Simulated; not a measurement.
Ti2FeNiSb2 (R3m) from a database structure, relaxed with r2SCAN. The symmetry is R3m (No. 160, trigonal); a = 4.176 Å, c = 20.228 Å in the conventional setting, 16.97 Å³ an atom. Ti has 3 Fe at 2.55 Å and 1 Ni at 2.62 Å and 6 Sb at 2.88–2.96 Å; Ti has 1 Fe at 2.39 Å and 3 Ni at 2.57 Å and 6 Sb at 2.92–3.01 Å; Fe has 4 Ti at 2.39–2.55 Å and 4 Sb at 2.52–2.56 Å; Ni has 4 Sb at 2.55–2.57 Å and 4 Ti at 2.57–2.62 Å; Sb has 1 Fe at 2.56 Å and 3 Ni at 2.57 Å and 6 Ti at 2.96–3.01 Å; Sb has 3 Fe at 2.52 Å and 1 Ni at 2.55 Å and 6 Ti at 2.88–2.92 Å.

The axes x, y and z are those of this cell:
```yaml
crystal:
  lattice:
    - [2.08802, 1.20552, 6.74267]
    - [-2.08802, 1.20552, 6.74267]
    - [0.00000, -2.41104, 6.74267]
  atoms:
    - { symbol: Ti, position: [0.62826, 0.62826, 0.62826] }
    - { symbol: Ti, position: [0.12098, 0.12098, 0.12098] }
    - { symbol: Fe, position: [0.00284, 0.00284, 0.00284] }
    - { symbol: Ni, position: [0.49890, 0.49890, 0.49890] }
    - { symbol: Sb, position: [0.87631, 0.87631, 0.87631] }
    - { symbol: Sb, position: [0.37271, 0.37271, 0.37271] }
```

Unstrained: With PBE the valence top lies at F and the conduction bottom at k = (0.281, -0.406, -0.406), 0.965 eV higher; the smallest vertical gap, at F, is 1.035 eV. r2SCAN gives an indirect gap of 1.094 eV, from F to k = (0.281, -0.406, -0.406); the least direct gap is 1.247 eV at F. The HSE06 gap is indirect, 1.508 eV (Γ to k = (0.281, -0.406, -0.406)), below the direct gap of 1.685 eV at F. Meshes: PBE 8×8×8, r2SCAN 8×8×8, HSE06 4×4×4. Strains are changes of length per length. After each strain the atoms were relaxed again with r2SCAN within the symmetry that the strain leaves, so tilts or polar shifts that break it weren't tested; points keep the names that they have in the unstrained zone. The values are computed, spin-unpolarised, and not measurements.

**Question.** Apply isotropic -5.99 % on every length. How far does the gap move, against the unstrained cell?

**Answer.** PBE: the gap goes from 0.965 to 1.119 eV (+0.154 eV); the edges go from F → (0.281, -0.406, -0.406) to F → (0.245, -0.443, -0.443). r2SCAN: the gap goes from 1.094 to 1.266 eV (+0.172 eV); the edges go from F → (0.281, -0.406, -0.406) to F → (0.245, -0.443, -0.443). HSE06: the gap goes from 1.508 to 1.716 eV (+0.208 eV); the edges go from Γ → (0.281, -0.406, -0.406) to F → (0.245, -0.443, -0.443). The r2SCAN energy rises by 310.9 meV an atom.

**Question.** Estimate what uniaxial -1.35 % along y, other directions held does to the gap.

**Answer.** PBE: the gap goes from 0.965 to 0.959 eV (-0.006 eV); the edges go from F → (0.281, -0.406, -0.406) to F → (0.276, -0.411, -0.411). r2SCAN: the gap goes from 1.094 to 1.089 eV (-0.005 eV); the edges go from F → (0.281, -0.406, -0.406) to F → (0.276, -0.411, -0.411). HSE06: the gap goes from 1.508 to 1.516 eV (+0.008 eV); the edges go from Γ → (0.281, -0.406, -0.406) to F → (0.276, -0.411, -0.411). The r2SCAN energy rises by 2.5 meV an atom.

**Question.** Apply isotropic +1.75 % on every length. How far does the gap move, against the unstrained cell?

**Answer.** PBE: the gap goes from 0.965 to 0.920 eV (-0.045 eV); the edges go from F → (0.281, -0.406, -0.406) to F → (0.292, -0.396, -0.396). r2SCAN: the gap goes from 1.094 to 1.046 eV (-0.048 eV); the edges go from F → (0.281, -0.406, -0.406) to F → (0.292, -0.396, -0.396). HSE06: the gap goes from 1.508 to 1.407 eV (-0.101 eV); the edges go from Γ → (0.281, -0.406, -0.406) to Γ → (0.292, -0.396, -0.396). The r2SCAN energy rises by 20.1 meV an atom.

No spin-orbit coupling is included; it can move band edges with weight on the heavy atoms by tenths of an eV.

Where an edge lies off the special points, it is a point of the mesh or the k point where a search put PBE's edge or least direct gap, reused for the other functionals, whose own edges may lie a little apart.

Coordinates of k points refer to the reciprocal vectors of the primitive cell of the runs.

The meshes of the hybrids are coarse, so their gaps aren't converged to the digits shown.

Wall times with 6 atoms in the input: PBE single point (4 runs), 13 to 31 s each; r2SCAN single point (4 runs), 37 to 81 s each; HSE06 single point (4 runs), 2.4 to 3.4 min each. They ran on 4 threads of Arm Neoverse V1. Launch command: `dft run input.yaml --threads 4 --pin off --max-ram 4608MiB --backend cpu --events-out ev --progress --plain --runs-dir out`. This isn't a like-for-like benchmark. The hosts were shared, and the program was a development build.
